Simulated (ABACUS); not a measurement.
## InTe under changes of volume

One of the cells (29.218 Å³/atom); the others are scaled copies at fixed shape and fractional positions:

```
CELL_PARAMETERS angstrom
0.00000 3.08000 3.08000
3.08000 0.00000 3.08000
3.08000 3.08000 0.00000
ATOMIC_POSITIONS crystal
Te 0.50000 0.50000 0.50000
In 0.00000 0.00000 0.00000
```

```yaml
Program: ABACUS 3.10.1
Functional: PBE
Potentials_or_basis: PseudoDojo NC SR 0.4.1 PBE standard
Cutoff: 1129 eV
Density_cutoff: 4517 eV
Basis: plane waves
k_mesh: 8 × 8 × 8
Occupations: fermi-dirac, width 0.05 eV
Spin: no spin polarisation
```

```tsv
volume (Å³/atom)	energy over the lowest point (meV/atom)	pressure (GPa)
27.465	70.46	6.9
28.049	47.94	5.4
28.634	30.44	4.2
29.218	?	?
29.802	8.16	2.0
30.387	2.50	1.1
30.971	0.00	0.3
```

What does the run at 29.218 Å³/atom give?

Energy over the lowest point 17.34 meV/atom; pressure 3.0 GPa.

Worked out: A Birch-Murnaghan fit of order 3 (a polynomial in V^(-2/3)) to the other rows has its minimum at 31.20 Å³/atom, just outside them, with B0 = V·E''(V) = 39 GPa and B' = 5.1. It gives 17.32 meV/atom at 29.218 Å³/atom, against the run's 17.34, and -dE/dV = 3.0 GPa, against 3.0.

Energies are extrapolated to zero smearing.

Cost: 7 timed runs behind this (PBE equation of state; inputs of 2 atoms) took 9.2 to 13 s of wall time each (median 9.5 s), on 4 MPI ranks of Intel Xeon Platinum 8488C (Sapphire Rapids). Launch command: `OMP_NUM_THREADS=1 mpirun -np 4 abacus > log`. The hosts were shared, so the times are rough.
